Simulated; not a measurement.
# Trigonal deformation path in Pd

Theory: DFT PBE, scalar-relativistic, plane waves, PAW. Settings: plane waves to 420 eV, k-mesh 24×24×24 (Γ-centred), Gaussian smearing 0.15 eV. No spin polarisation. Energies are free energies at this smearing, counted from the undisturbed cell; pressure is positive in compression.

The starting cell (as given, not relaxed at this level; it stands at 7.7 GPa):

```
Pd
1.0
     0.00000    1.94490    1.94490
     1.94490    0.00000    1.94490
     1.94490    1.94490    0.00000
Pd
1
Cartesian
  0.0000 0.0000 0.0000
```

At fixed volume and fractional coordinates, lengths along (0.577, 0.577, 0.577) are scaled against those across it; ρ is that ratio over its starting value. The cell is metallic on the mesh throughout. At ρ = 0.500 the cell becomes cubic (Pm-3m), and there the slope of the energy vanishes by symmetry.

Task: Over the sampled range (0.500 to 2.000), is the undisturbed cell the lowest point?

Result: Yes, every other sampled point lies higher.

The scan:

| ρ | ΔE (meV/atom) |
| --- | --- |
| 0.500 | 815.8 |
| 0.710 | 445.7 |
| 1.000 | 0.0 |
| 1.410 | 789.7 |
| 2.000 | 4146.3 |

Cost: 5 of the runs behind this (PBE single point) took 4 to 16 s of wall time each (median 13 s), on one thread of Arm Neoverse V1. Launch command: `dft run input.yaml --threads 1 --pin off --max-ram 2560MiB --backend cpu --events-out ev --progress --plain --runs-dir out`. The hosts were shared, and the program was a development build.
